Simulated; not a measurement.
A 5-atom cell of Na₃OBr (Pm-3m) from a materials database was relaxed with 4 functionals in a PAW code, cell and atoms free, the symmetry of the start kept (meshes: PBE 6×6×6, r2SCAN 6×6×6, PBEsol 6×6×6, LDA 6×6×6). Spin-unpolarised throughout; all numbers are computed.

The PBE result:
Space group Pm-3m (No. 221). a = 4.606 Å, b = 4.606 Å, c = 4.606 Å, α = 90.00°, β = 90.00°, γ = 90.00°

| atom | site | symmetry | x | y | z |
| --- | --- | --- | --- | --- | --- |
| Na | 3c | 4/mm.m | 0.0000 | 0.5000 | 0.5000 |
| Br | 1a | m-3m | 0.0000 | 0.0000 | 0.0000 |
| O | 1b | m-3m | 0.5000 | 0.5000 | 0.5000 |

The symmetry is Pm-3m (No. 221, cubic); conventional cell a = 4.606 Å, 19.55 Å³ an atom. Na has 2 O at 2.30 Å and 4 Br at 3.26 Å; Br has 12 Na at 3.26 Å; O has 6 Na at 2.30 Å.

**Question.** How does the cell change with r2SCAN?

**Answer.** a = 4.536 Å; the volume differs by -4.5 % from PBE's. Na is surrounded by 2 O at 2.27 Å and 4 Br at 3.21 Å; Br is surrounded by 12 Na at 3.21 Å; O is surrounded by 6 Na at 2.27 Å.

**Question.** How does the cell change with PBEsol?

**Answer.** a = 4.543 Å; the volume differs by -4.1 % from PBE's. Na is surrounded by 2 O at 2.27 Å and 4 Br at 3.21 Å; Br is surrounded by 12 Na at 3.21 Å; O is surrounded by 6 Na at 2.27 Å.

**Question.** Held at the r2SCAN cell, what mean stress do LDA and PBE find, and does its sign point to their own minimum?

**Answer.** Yes. LDA -2.13 GPa, and its relaxed volume is -5.9 % from r2SCAN's; PBE +1.62 GPa, and its relaxed volume is +4.7 % from r2SCAN's. Compression counts positive, so a positive stress asks for a larger cell.

Wall-clock times with 5 atoms in the input: LDA single point, 1.7 s; PBE band structure, 1.7 s; PBEsol relaxation, 2.8 s; LDA relaxation, 4.7 s; PBE relaxation, 5.1 s; r2SCAN relaxation, 9.6 s. They ran on 4 threads of Arm Neoverse V1. Launch command: `dft run input.yaml --threads 4 --pin off --max-ram 5529MiB --backend cpu --events-out ev --progress --plain --runs-dir out`. The times give a sense of scale, and aren't a controlled comparison. The hosts were shared, and the program was a development build.
